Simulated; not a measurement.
**HgTe: estimating a transition pressure**

Level of theory: DFT PBE, scalar-relativistic, plane waves, PAW. All cells share a 420 eV cutoff and Γ-centred k meshes spaced at most about 0.3 Å⁻¹ (about 0.25 or finer for metals, 2π included). No spin polarisation.

These are static total energies at zero pressure. All cells are relaxed at this level.

```tsv
form	space group	conventional cell	V (Å³/atom)	E over A (meV/atom)
A	F-43m (No. 216)	a = 6.652 Å	36.80	0
B	P3_221 (No. 154)	a = 4.732 Å, c = 10.421 Å	33.67	57
C	Fm-3m (No. 225)	a = 6.143 Å	28.98	153
D	Cmcm (No. 63)	a = 5.933 Å, b = 6.957 Å, c = 5.878 Å	30.33	165
E	P4/mmm (No. 123)	a = 4.148 Å, c = 3.269 Å	28.13	381
```

Task: Estimate the pressure at which each denser form shown overtakes A in enthalpy, neglecting compression, and say which comes first.

Result: With H = E + PV and fixed volumes, the enthalpies cross at P = ΔE/(V_A − V) for a denser form of volume V). For B: 0.057 eV / 3.13 Å³ = 0.0182 eV/Å³ = 2.9 GPa. For C: 0.153 eV / 7.82 Å³ = 0.0196 eV/Å³ = 3.1 GPa. For D: 0.165 eV / 6.47 Å³ = 0.0255 eV/Å³ = 4.1 GPa. For E: 0.381 eV / 8.67 Å³ = 0.0439 eV/Å³ = 7.0 GPa. (1 eV/Å³ = 160.2 GPa.) The first two are too close to order by this estimate. From B the next step is to C, at (0.153 − 0.057) eV / 4.69 Å³, about 3 GPa by the same rule. The more open form is usually the softer one, so ΔV shrinks under load and the true crossing tends to lie higher; dense phases that weren't computed may step in before it.

Task: How much more entropy per atom would B need to be favoured over A at 300 K and zero pressure?

Result: ΔS = ΔE/T = 0.057 eV / 300 K, and with k_B = 8.617×10⁻⁵ eV/K that is 2.2 k_B per atom. Vibrational entropies of polymorphs differ by a few tenths of k_B per atom as a rule, so this is out of reach.

Origin: A and C, each reached from a cell as deposited in COD, among other starts; B, reached from a Materials Project cell, among other starts; D, reached from a Materials Project cell; E, invented. Spin–orbit coupling, which can matter for Hg and Te, is left out.
